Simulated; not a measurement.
Clamped-ion strain scan in TiSi

Computed with DFT PBE, scalar-relativistic, plane waves, PAW. The runs took a 420 eV cutoff, a Γ-centred 16×22×22 mesh and Gaussian smearing (0.15 eV). No spin polarisation. Energies are free energies at this smearing, counted from the undisturbed cell; pressure is positive in compression.

The undisturbed cell (relaxed at this level; it needn't be the usual structure):

```yaml
crystal:
  lattice:
    - [3.81842, 0.00000, 0.00000]
    - [0.00000, 1.81929, 2.10261]
    - [0.00000, -1.81929, 2.10261]
  atoms:
    - { symbol: Ti, position: [0.00000, 0.05075, 0.05075] }
    - { symbol: Si, position: [0.50000, 0.55075, 0.55075] }
```

The cell is strained by ε times the Voigt pattern (0, 0, 0, 0, 0, 1) (xx, yy, zz, yz, xz, xy; engineering shear) with fractional coordinates fixed. The cell is metallic on the mesh throughout.

| ε | ΔE (meV/atom) |
| --- | --- |
| -0.1000 | 68.5 |
| -0.0500 | 16.9 |
| 0.0000 | 0.0 |
| 0.0250 | 4.2 |
| 0.0750 | 38.3 |

Cost: 5 runs of about 3.6 core-minutes in all, on Arm Neoverse V2 (shared hosts).